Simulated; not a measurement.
Runs of the program on K2S. It takes space group Fm-3m (No. 225, cubic). Conventional cell: a = 7.414 Å, b = 7.414 Å, c = 7.414 Å, α = 90.00°, β = 90.00°, γ = 90.00°. Around K (site symmetry -43m) lie 4 S at 3.21 Å. S (site symmetry m-3m) is surrounded by 8 K at 3.21 Å. The cell is a database's computed one.

```tsv
task	potentials or basis	cell	cutoff (eV)	gap on the mesh (eV)	pressure (GPa)
relaxation of cell and atoms	all-electron LAPW, scalar-relativistic	relaxed to 10 GPa	-	(b)	10.0
relaxation of cell and atoms	all-electron LAPW, scalar-relativistic	relaxed to 20 GPa	-	3.11	20.0
relaxation of cell and atoms	all-electron LAPW, scalar-relativistic	relaxed to 5 GPa	-	(a)	5.0
band structure	all-electron LAPW, non-relativistic	as given	119	2.33	-0.6
relaxation of cell and atoms	all-electron LAPW, scalar-relativistic	relaxed	-	2.35	0.0
```

Alike in all rows: level PBEsol; no spin polarisation; k mesh 6 × 6 × 6; smearing fermi-dirac 0.05 eV; basis error allowed 0.002 eV/atom.

Estimate the missing entries.

(a) 2.76; (b) 3.01.

A k mesh can miss the band edges.

Wall times with 3 atoms in the input: PBEsol cell relaxation (4 runs), 3.2 to 5.3 s each on 2 threads of Intel Xeon 6975P-C (Granite Rapids); PBEsol band structure, 11 s on 2 threads of Intel Xeon Platinum 8259CL (Skylake/Cascade Lake). This isn't a like-for-like benchmark. The hosts were shared, and the program was a development build.
